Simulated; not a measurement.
## KNbO₃, space group P4mm: a calculation of the dielectric tensor and Born charges

Program: the program's Python interface.

Input file `knbo3.extxyz`:
```text
5
Lattice="3.996 0.0 0.0 0.0 3.996 0.0 0.0 0.0 4.063" Properties=species:S:1:pos:R:3 pbc="T T T"
K     0.00000000    0.00000000    0.07313400
Nb    1.99800000    1.99800000    2.03150000
O     1.99800000    1.99800000    0.17877200
O     1.99800000    0.00000000    2.19402000
O     0.00000000    1.99800000    2.19402000
```

Script `run_eps.py`:
```python
'''High-frequency dielectric tensor and Born charges of KNbO3.'''

import dft
import numpy as np

cell = dft.Crystal.from_extxyz('knbo3.extxyz')

# an insulator: whole occupations
setup = (
    cell.calculation()
    .basis(470)
    .scf(tolerance=1e-10)
    .functional('LDA')
    .kpoints(6, 6, 6)
    .occupations('fixed')
    .dielectric()
)
res = setup.run()
response = res.dielectric
eps = np.asarray(response.eps_inf)

print('eps_inf')
print(np.round(eps, 3) + 0.0)
for site, z in zip(res.lattice.sites, response.zstar_e):
    print(f'{site.symbol:2s} Z* trace/3 = {np.trace(z) / 3:+.3f} e')
print(f'charge neutrality missed by {response.zstar_sum_residual_pre_e:.4f} e before the sum rule')
```

```console
$ python run_eps.py
eps_inf
[[6.138 0.    0.   ]
 [0.    6.138 0.   ]
 [0.    0.    4.998]]
K  Z* trace/3 = +1.155 e
Nb Z* trace/3 = +8.378 e
O  Z* trace/3 = -2.810 e
O  Z* trace/3 = -3.362 e
O  Z* trace/3 = -3.362 e
charge neutrality missed by 0.0029 e before the sum rule
```

Caveats:
- The run is spin-unpolarised.
- Under fixed occupations the level called the Fermi level is the highest filled one on the SCF mesh; off the mesh a filled band can lie a little above it.
- Averages over directions belong to no single polarisation, least of all in layered crystals.
- Pressure is positive in compression.
- The starting cell is as deposited in a crystallographic database; the results hold for this polymorph, which needn't be the stable one.
- This is the electronic (clamped-ion) response; a semilocal gap that is too small tends to raise it. The typed mesh is that of the SCF; the response is solved on denser meshes that the run picks.
- Finished in 110 s on 1 thread of Arm Neoverse V2, on a shared host, peak memory 0.91 GiB.
